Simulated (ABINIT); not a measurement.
**TaRu in ABINIT: the effect of functional**

TaRu:

```
Ta Ru
1.0
     1.65412   -2.34161    0.00000
     1.65412    2.34161    0.00000
     0.00000    0.00000    4.16242
Ta Ru
1 1
Cartesian
  1.6541 0.0000 2.0812
  0.0000 0.0000 0.0000
```

The cell comes from a database or a generator and needn't be the stable form of this composition.

Alike in all runs:

```yaml
Program: ABINIT 10.8.3 (patched build)
Task: single point
Potentials_or_basis: JTH PAW PBE v2.0
Cutoff: 626 eV
k_mesh: 10 × 10 × 7
Occupations: fermi-dirac, width 0.05 eV
Spin: no spin polarisation
```

```tsv
functional	pressure (GPa)
PBE	-0.9
LDA	-13.7
PBEsol	-8.7
RPBE	2.7
BLYP	8.5
AM05	-9.9
r2SCAN	?
SCAN	-9.7
revPBE	1.7
PW91	-0.8
WC	-7.3
```

Task: What does the run with functional r2SCAN give?

Result: Pressure -4.5 GPa.

Caveats: the PAW data sets were made with another functional, which shifts forces and pressure a little (some runs).

Timing: 11 timed runs behind this (inputs of 2 atoms) needed 1.7 to 6.7 min of wall time each (median 1.8 min), on one thread of Arm Neoverse V1. For example: LDA single point, 1.7 min; SCAN single point, 6.7 min. Each time covers all that its run computed. The hosts were shared, so the times are rough.
